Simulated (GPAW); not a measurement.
# SnS2: single point with PBEsol

SnS2:

```
Sn S
1.0
     3.67585    0.00000    0.00000
    -1.83792    3.18338    0.00000
     0.00000    0.00000   12.33895
Sn S
2 4
Direct
  0.66667 0.33333 0.12501
  0.33333 0.66667 0.62501
  0.00000 0.00000 0.50659
  0.00000 0.00000 0.00659
  0.33333 0.66667 0.24340
  0.66667 0.33333 0.74340
```

Measurements of this composition are mostly on another form, of space group No. 164.

```json
{"Program": "GPAW 26.7.0", "Task": "single point", "Functional": "PBEsol", "Potentials or basis": "PAW data sets generated in the run's folder for this functional", "Cutoff": "600 eV", "Basis": "pw", "k mesh": "8 × 8 × 3", "Occupations": "fermi-dirac, width 0.05 eV", "Spin": "no spin polarisation"}
```

```yaml
Pressure: -0.8 GPa
Largest_force: 0.019 eV/Å
Band_gap_on_the_k_mesh: 1.33 eV, indirect (least direct gap 1.55 eV)
```

Forces on the atoms (eV/Å):
```
Sn   0.000  0.000  0.000
Sn   0.000  0.000  0.001
S    0.000  0.000 -0.019
S    0.000  0.000 -0.019
S    0.000  0.000  0.018
S    0.000  0.000  0.018
```

Stress tensor (GPa, compression positive):
```
-1.18  0.00  0.00
 0.00 -1.18  0.00
 0.00  0.00 -0.13
```

Levels at points of the mesh, in eV from the valence-band top:
```tsv
k point	band 23	band 24	band 25	band 26	band 27	band 28	band 29	band 30
(0.00, 0.00, 0.00)	-0.23	-0.15	-0.15	-0.06	1.91	2.89	3.56	3.64
(0.50, 0.50, 0.00)	-0.72	-0.42	-0.30	-0.22	1.33	1.62	4.47	4.75
```

Wall time 85 s on 1 thread of AMD EPYC 7R43 64-Core Processor (Zen 3), with other jobs on the host, peak memory 0.29 GiB.

Caveat: spin-orbit coupling is left out, which moves the levels of the heavy elements; an odd mesh through Γ misses points on the zone boundary, where band edges often lie; this functional lacks dispersion, which binds the layers, so the pressure and a relaxed spacing across them are unreliable.
